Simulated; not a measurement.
A crystal relaxed with r2SCAN in a plane-wave code has space group R-3m:H (No. 166) and a = 4.133 Å, c = 20.775 Å.

```json
{"atom": "Xx", "site": "3a", "x": "0.0000", "y": "0.0000", "z": "0.0000"}
{"atom": "Y", "site": "3b", "x": "0.6667", "y": "0.3333", "z": "0.8333"}
{"atom": "Se", "site": "6c", "x": "0.0000", "y": "0.0000", "z": "0.7563"}
```

The r2SCAN gap is indirect, 2.29 eV (Γ to F), below the direct gap of 3.23 eV at F. PBE gives an indirect gap of 1.86 eV, from Γ to F; the least direct gap is 2.79 eV at F. Meshes: r2SCAN 8×8×8, PBE 8×8×8. r2SCAN's ε∞ is 5.8 along x and y, 4.5 along z.

Problem. Which element is Xx?
A. Na
B. Li
C. Rb
D. K

Solution. A. Xx is Na: NaYSe2 (R-3m) from a database structure. Na has 6 Se at 3.03 Å; Y has 6 Se at 2.87 Å; Se has 3 Y at 2.87 Å and 3 Na at 3.03 Å.

The values are computed, spin-unpolarised, and not measurements.

Spin-orbit coupling is left out.

Run times: 6 timed runs behind this (inputs of 4 atoms) took 2.9 s to 4.8 min of wall time each (median 6.1 s), on 2 threads of Intel Xeon 6975P-C (Granite Rapids). The hosts were shared with other jobs. The program was a development build.
